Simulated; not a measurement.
**Density of states of AgO**

```cif
data_structure
_symmetry_space_group_name_H-M 'F-43m'
_symmetry_Int_Tables_number 216
_cell_length_a 4.8160
_cell_length_b 4.8160
_cell_length_c 4.8160
_cell_angle_alpha 90.000
_cell_angle_beta 90.000
_cell_angle_gamma 90.000
_cell_volume 111.70
loop_
_atom_site_label
_atom_site_type_symbol
_atom_site_symmetry_multiplicity
_atom_site_Wyckoff_symbol
_atom_site_fract_x
_atom_site_fract_y
_atom_site_fract_z
_atom_site_occupancy
Ag1 Ag 4 a 0.00000 0.00000 0.00000 1
O1 O 4 c 0.25000 0.25000 0.25000 1
```

The runs use the primitive cell with vectors (0.000, 2.408, 2.408), (2.408, 0.000, 2.408), (2.408, 2.408, 0.000) Å, to which the k mesh refers.

The geometry is COD entry 7109246, unchecked; take it as a test cell.

Computed with DFT, PBEsol, all-electron LAPW, scalar-relativistic.

Settings: a Γ-centred 9×9×9 k mesh, Fermi–Dirac smearing of 0.02 eV, basis error target 0.5 meV/atom, no spin polarisation.

Q: Where is the centre of the filled Ag 4d states between -14 eV and the top of the filled states?

A: -3.29 eV from the Fermi level.

Q: Tabulate the density of states.

A: States per eV and cell, averaged over 0.6 eV, from -6.4 to 6.6 eV, with energies (bin centres) from the Fermi level; empty bins are left out. The partial columns, the largest 4 alone, are projections on Löwdin-orthogonalised atomic shells (those that the program's projection atoms carry: the occupied ones and, for some elements, an empty d or f shell; other empty shells have no column), summed over atoms of an element. Weights on diffuse s and p shells depend on that basis and aren't pure angular character.
```tsv
E (eV)	total	Ag 4d	O 2p	Ag 5s	O 2s
-6.2	2.14	0.97	1.01	0.15	0.00
-5.6	4.73	2.37	2.23	0.11	0.00
-5.0	2.63	1.04	1.45	0.12	0.00
-4.4	0.50	0.15	0.31	0.03	0.00
-3.8	0.26	0.25	0.01	0.00	0.00
-3.2	6.40	6.09	0.23	0.03	0.02
-2.6	1.23	1.02	0.14	0.01	0.05
-2.0	1.25	0.86	0.31	0.02	0.04
-1.4	1.55	0.87	0.59	0.02	0.03
-0.8	2.14	1.08	0.95	0.03	0.03
-0.2	2.56	1.16	1.27	0.05	0.03
0.4	1.13	0.48	0.62	0.01	0.01
1.0	0.16	0.06	0.09	0.01	0.00
1.6	0.09	0.01	0.03	0.04	0.01
2.2	0.13	0.01	0.03	0.07	0.02
2.8	0.17	0.00	0.04	0.10	0.02
3.4	0.22	0.00	0.04	0.14	0.02
4.0	0.27	0.00	0.04	0.18	0.02
4.6	0.33	0.00	0.05	0.21	0.02
5.2	0.43	0.01	0.05	0.26	0.02
5.8	0.54	0.01	0.05	0.29	0.02
6.4	0.57	0.01	0.05	0.24	0.01
```

Time and hardware: the run behind this (2 atoms in its input) took 16 s on one thread of Intel Xeon 6975P-C (Granite Rapids), with a peak memory of 0.37 GiB. Command: `dft run input.yaml --threads 1 --pin off --max-ram 3072MiB --backend cpu --events-out ev --progress --plain --runs-dir out`. The host was shared, so the time is rough. The program was a development build.
